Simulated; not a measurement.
Structure: a 5-atom cell of Na₃OCl started from a crystallographic database, at its r2SCAN minimum. Space group Pm-3m (No. 221), cubic; a = 4.466 Å in the conventional setting, 17.82 Å³ an atom. Around Na lie 2 O at 2.23 Å and 4 Cl at 3.16 Å; around Cl lie 12 Na at 3.16 Å; around O lie 6 Na at 2.23 Å.

```yaml
crystal:
  lattice:
    - [4.46635, 0.00000, 0.00000]
    - [0.00000, 4.46635, 0.00000]
    - [0.00000, 0.00000, 4.46635]
  atoms:
    - { symbol: Na, position: [0.50000, 0.00000, 0.00000] }
    - { symbol: Na, position: [0.00000, 0.50000, 0.00000] }
    - { symbol: Na, position: [0.00000, 0.00000, 0.50000] }
    - { symbol: Cl, position: [0.50000, 0.50000, 0.50000] }
    - { symbol: O, position: [0.00000, 0.00000, 0.00000] }
```

The questions ask for values computed with a PAW code on this geometry. No spin polarisation and no zero-point or thermal motion.

Given (6×6×6 mesh): r2SCAN gives a direct gap of 2.74 eV at Γ.

Q: How does the gap change from r2SCAN to PBE (6×6×6)?

A: PBE gives a direct gap of 2.19 eV at Γ. The gap differs by -0.55 eV from r2SCAN's.

Q: Estimate the gap with r2SCANh on 4×4×4.

A: With r2SCANh the gap is 3.49 eV and direct, at Γ. The gap differs by +0.75 eV from r2SCAN's.

Q: How strongly does the crystal screen a field with clamped ions (r2SCAN)?

A: ε∞: 2.65 in all directions. Born charges, averaged over directions: Na +1.01, Cl -1.23, O -1.80 e.

Q: What fraction of exact exchange does the dielectric-dependent hybrid take (1/ε∞ of PBE, averaged over directions)?

A: 0.347.

Q: Relaxed again with PBEsol, is the cell stable at the zone centre, and where do its optical modes lie?

A: The zone-centre optical frequencies run from 75 to 404 cm⁻¹, none imaginary (the rest of the zone wasn't tested). With the long-range field the highest mode reaches 457 cm⁻¹.

The meshes of the hybrids are coarse, so their gaps aren't converged to the digits shown.

Cost: 10 timed runs behind this took 2.9 to 65 s of wall time each (median 20 s), on 2 threads of AMD EPYC 7R13 (Zen 3), plus one NVIDIA H100 GPU for 2 of the runs. Of these: PBE band structure (5 atoms), 2.9 s on 2 threads; r2SCAN single point (5 atoms), 5.4 s on 2 threads; PBEsol relaxation (5 atoms), 6.7 s on 2 threads; r2SCAN relaxation (5 atoms), 16 s on 2 threads; r2SCANh single point (5 atoms), 25 s on one NVIDIA H100 GPU, with 2 threads; PBEsol phonon run, 65 s on 2 threads. This isn't a like-for-like benchmark. The hosts were shared, so the times are rough. The program was a development build.
